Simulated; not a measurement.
# How much do the gradients of Na2In2GeSe6 depend on the method?

Cell: a measured structure from the Crystallography Open Database (COD), its atoms then relaxed with PBE in this cell.

```cif
data_Na2In2GeSe6
_symmetry_space_group_name_H-M 'Cc'
_symmetry_Int_Tables_number 9
_cell_length_a 12.7070
_cell_length_b 8.1157
_cell_length_c 12.7600
_cell_angle_alpha 90.000
_cell_angle_beta 108.700
_cell_angle_gamma 90.000
loop_
_atom_site_label
_atom_site_type_symbol
_atom_site_symmetry_multiplicity
_atom_site_Wyckoff_symbol
_atom_site_fract_x
_atom_site_fract_y
_atom_site_fract_z
Na1 Na 4 a 0.2593 0.0770 0.4952
Na3 Na 4 a 0.5436 0.1924 0.3238
In5 In 4 a 0.9125 0.0656 0.4869
In7 In 4 a 0.7256 0.0799 0.6820
Ge Ge 4 a 0.4713 0.2718 0.7402
Se11 Se 4 a 0.0545 0.0036 0.6859
Se13 Se 4 a 0.5508 0.7645 0.4335
Se15 Se 4 a 0.3492 0.2977 0.3697
Se17 Se 4 a 0.7432 0.2260 0.5083
Se19 Se 4 a 0.5099 0.0382 0.6449
Se21 Se 4 a 0.2751 0.2634 0.6978
```

One atom of each set is listed; the run and its k-mesh use a cell of 22 atoms with edges of 7.54, 7.54, 12.76 Å.

First run. All values are calculated (DFT, PBE, plane waves and PAW, scalar-relativistic, 420 eV cutoff, Γ-centred 4×4×3 k-points, Fermi–Dirac smearing 0.02 eV), not measured.

```
site  V_zz (10²¹ V/m²)     η
 Na1             -0.70  0.58
 Na3              0.71  0.07
 In5              5.59  0.20
 In7              6.57  0.64
  Ge              1.21  0.70
Se11             -32.5  0.76
Se13             -32.3  0.64
Se15             -27.6  0.56
Se17             -27.7  0.36
Se19             -31.1  0.71
Se21             -31.3  0.82
```

Second run. The same atoms and settings, except that the gradients are read without the response of the frozen cores to their surroundings (frozen_core: stored), which the first run includes.

**Question.** Given the first result, estimate the second.

**Answer.** 

| site | V_zz | η | change of V_zz |
| --- | --- | --- | --- |
| Na1 | -0.70 | 0.58 | 0.00 |
| Na3 | 0.71 | 0.08 | 0.00 |
| In5 | 5.19 | 0.20 | -0.40 |
| In7 | 6.17 | 0.61 | -0.40 |
| Ge | 1.20 | 0.62 | -0.01 |
| Se11 | -31.2 | 0.76 | +1.28 |
| Se13 | -31.1 | 0.64 | +1.28 |
| Se15 | -26.5 | 0.56 | +1.07 |
| Se17 | -26.6 | 0.36 | +1.07 |
| Se19 | -29.9 | 0.71 | +1.22 |
| Se21 | -30.1 | 0.82 | +1.22 |

The largest change of V_zz is on Se11, from -32.5 to -31.2. In per cent, |V_zz| changes by -1 to 0 on Na, -7 to -6 on In, -1 on Ge, -4 on Se (all sites that start above 0.5).

Without spin–orbit coupling (the program notes it for In) the gradients can shift by some per cent, and by up to a factor of two, as the program warns.

Timing: of two timed runs behind this (inputs of 22 atoms), the shorter needed 29 s of wall time and the longer 2.4 min, on 4 threads of AMD EPYC 9R45 (Zen 5). Launch command: `dft run input.yaml --threads 4 --pin off --max-ram 8192MiB --backend cpu --events-out ev --progress --plain --runs-dir out`. The hosts were shared with other jobs. The program was a development build.
